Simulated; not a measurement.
# LiIn: strain and displacement

```yaml
crystal:
  lattice:
    - [0.00000, 3.39300, 3.39300]
    - [3.39300, 0.00000, 3.39300]
    - [3.39300, 3.39300, 0.00000]
  atoms:
    - { symbol: Li, position: [0.00000, 0.00000, 0.00000] }
    - { symbol: Li, position: [0.25000, 0.25000, 0.25000] }
    - { symbol: In, position: [0.50000, 0.50000, 0.50000] }
    - { symbol: In, position: [0.75000, 0.75000, 0.75000] }
```

Atom numbers follow the list: Li1, Li2, In3, In4.

The cell is COD entry 1539527, as deposited and not checked against the literature; nothing was relaxed. It is an old determination, and later ones may differ.

No spin–orbit coupling, which matters for the heavy atoms here.

The calculation used DFT, PBE, all-electron LAPW, scalar-relativistic.

Numerical set-up: a Γ-centred 9×9×9 k mesh, Fermi–Dirac smearing of 0.03 eV, basis error target 1 meV/atom, no spin polarisation.

The unchanged cell is at 1.84 GPa.

In a metal, stresses and small energies carry noise from the k mesh.

x, y and z are the Cartesian axes of the cell as listed; fractional coordinates follow a strain, and an engineering shear is twice the off-diagonal strain component.

**Question.** With this change (equal xy, yz and zx engineering shear strains of -1.5 %), what becomes of the energy and stress and forces?

**Answer.** Energy change +1 meV/atom; stress change (xx, yy, zz, yz, xz, xy) 0.04, 0.04, 0.04, 0.44, 0.44, 0.44 GPa, compression positive; change of the force on In3 (-0.055, -0.055, -0.055) eV/Å.

**Question.** With this change (xy engineering shear strain of +2 %), what becomes of the energy and stress and forces?

**Answer.** Energy change under 1 meV/atom; stress change (xx, yy, zz, yz, xz, xy) 0.09, 0.09, -0.11, 0.00, 0.00, -0.54 GPa, compression positive; change of the force on In3 (0.000, 0.000, 0.069) eV/Å.

**Question.** With this change (atom 1 (Li) moved by (0.0300, 0.0000, 0.0000) Å), what becomes of the energy and stress and forces?

**Answer.** Energy change under 1 meV/atom; stress change (xx, yy, zz, yz, xz, xy) 0.00, 0.00, 0.00, -0.02, 0.00, 0.00 GPa, compression positive; change of the force on Li1 (-0.043, 0.000, 0.000) eV/Å.

**Question.** What force constant does this one finite step give for Li1 along its displacement (all its periodic images move with it)?

**Answer.** k = −ΔF·u/|u|² = 1.45 eV/Å², so the force pulls the atom back.

Cost: 4 timed runs behind this (inputs of 4 atoms) took 37 to 90 s of wall time each, on one thread of Intel Xeon at 2.7 GHz (where recorded). Launch command of the longest: `dft run input.yaml --threads 1 --pin off --max-ram 4096MiB --backend cpu --events-out ev --progress --plain --runs-dir out`. Some hosts were shared, so the times are rough. The program was a development build.
